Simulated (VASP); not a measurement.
A run of VASP 6.6.1 is set up as follows.

The input INCAR:

```
PREC = Accurate
ENCUT = 450
EDIFF = 1E-5
ISMEAR = 0
SIGMA = 0.03
LREAL = Auto
LASPH = True
NELM = 120
ALGO = Normal
ISIF = 2
LWAVE = False
LCHARG = False
ISPIN = 2
MAGMOM = 0 0 0 0 0 0 0 0 0 0 0 0 0 0 0 0 0 0 0 0 0 0 0
LORBIT = 11
GGA = PS
NBANDS = 67
ISYM = 0
KPAR = 4
```

File KPOINTS:

```
Automatic mesh
0
Gamma
  2 3 3
```

Contents of POSCAR:

```
Si11C12                                 
1.0
    0.0000000000      6.5370000000      6.5370000000
    4.3580000000      0.0000000000      4.3580000000
    4.3580000000      4.3580000000      0.0000000000
  Si              C             
    11    12
Direct
     0.9929783464130953    0.9971903370931351    0.5065770354849786
     0.9930809683554849    0.5040552828336038    0.9993112300723738
     0.9911531258735149    0.5070359367888209    0.5089201487471990
     0.3396866442341575    0.9981302621078726    0.0004616723235027
     0.3386242337203789    0.9994068214450321    0.4953978061155264
     0.3386345872827558    0.4930773392234016    0.0016635336834898
     0.3323222420336772    0.4997725954957202    0.5020882541055065
     0.6767277378002746    0.9968464605655706    0.9990224558893416
     0.6686221510623290    0.0010587356023968    0.4965117246111818
     0.6685755379375053    0.4944168458453945    0.0031117312588940
     0.6661816764403731    0.4994316760177968    0.5015404873682924
     0.0958108879382001    0.1442462086895572    0.1466932471841005
     0.0938195231734980    0.1468463248458832    0.5664703598150062
     0.0938121356127752    0.5642857711963553    0.1488545829741616
     0.0816895435310016    0.6251176927088803    0.6273173428286267
     0.4296348800462080    0.1181318878381547    0.1204464743564089
     0.4151586311621930    0.1258462411323293    0.6274839921808688
     0.4151639931709006    0.6252964692493697    0.1280529363679304
     0.4151310726392262    0.6250640501759648    0.6273598016139227
     0.7417767201848275    0.1295526316621292    0.1316640661626686
     0.7484365810258142    0.1253154884255627    0.6262161086210426
     0.7485018637533782    0.6239850451737241    0.1273787782464749
     0.7455389166084361    0.6271058958833361    0.6292042299885113
```

Potentials or basis: VASP PAW PBE potentials, release 64 (Si, C).

The run is started by

```console
$ cat potpaw_PBE.64/Si/POTCAR potpaw_PBE.64/C/POTCAR > POTCAR
$ mpirun -np 4 vasp_std > vasp.out
```

(1) Predict the band gap on the k mesh.

(2) What does it give for the largest force?

Answers

(1) 0.24 eV, indirect (least direct gap 0.75 eV).

(2) 0.020 eV/Å.

Caveat: the PAW data sets were made with another functional, which shifts forces and pressure a little.

Timing: the PBEsol single point behind this (23 atoms in its input) took 3.5 min (wall time) on 4 MPI ranks of Intel Xeon Platinum 8259CL (Skylake/Cascade Lake). The host was shared, so the time is rough.
